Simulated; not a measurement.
LaTe:

```
La Te
1.0
     0.00000    3.21800    3.21800
     3.21800    0.00000    3.21800
     3.21800    3.21800    0.00000
La Te
1 1
Cartesian
  0.0000 0.0000 0.0000
  3.2180 3.2180 3.2180
```

```yaml
Program: an electronic-structure code
Task: relaxation of cell and atoms
Functional: RPBE
Potentials_or_basis: built-in PAW
Cutoff: "420 eV (not typed: the program's choice for these potentials)"
k_mesh: 7 × 7 × 7
Occupations: fermi-dirac, width 0.05 eV
Spin: no spin polarisation
```

At the start: volume 33.32 Å³/atom.

Problem. How do energy, volume and symmetry change on relaxing?

Solution. It ends after 5 steps and the volume is 35.11 Å³/atom (+5.4 %); space group Fm-3m (No. 225, to 0.05 Å).

The path:
```tsv
step	energy change (eV)	largest force (eV/Å)	volume (Å³)
1	0.0000	0.0000	66.65
2	-0.0185	0.0000	72.59
3	-0.0303	0.0000	70.42
4	-0.0305	0.0000	70.21
5	-0.0308	0.0000	70.21
```

Final structure:
```xyz
2
Lattice="0.0000 3.2744 3.2744 3.2744 0.0000 3.2744 3.2744 3.2744 0.0000" Properties=species:S:1:pos:R:3 pbc="T T T"
La    0.0000    0.0000    0.0000
Te    3.2744    3.2744    3.2744
```

Caveat: the plane-wave basis is chosen anew once the cell has moved, so the energies of steps on either side of that aren't comparable; the PAW data sets come from PBE, with cores solved anew for the run's functional, which leaves a small shift of forces and pressure.

Timing: the RPBE cell relaxation behind this (2 atoms in its input) took 4.2 s of wall time on 2 threads of Arm Neoverse V2, with a peak memory of 0.36 GiB. Launch command: `dft run input.yaml --threads 2 --pin off --max-ram 5632MiB --backend cpu --events-out ev --progress --plain --runs-dir out`. The host was shared with other jobs. The program was a development build.
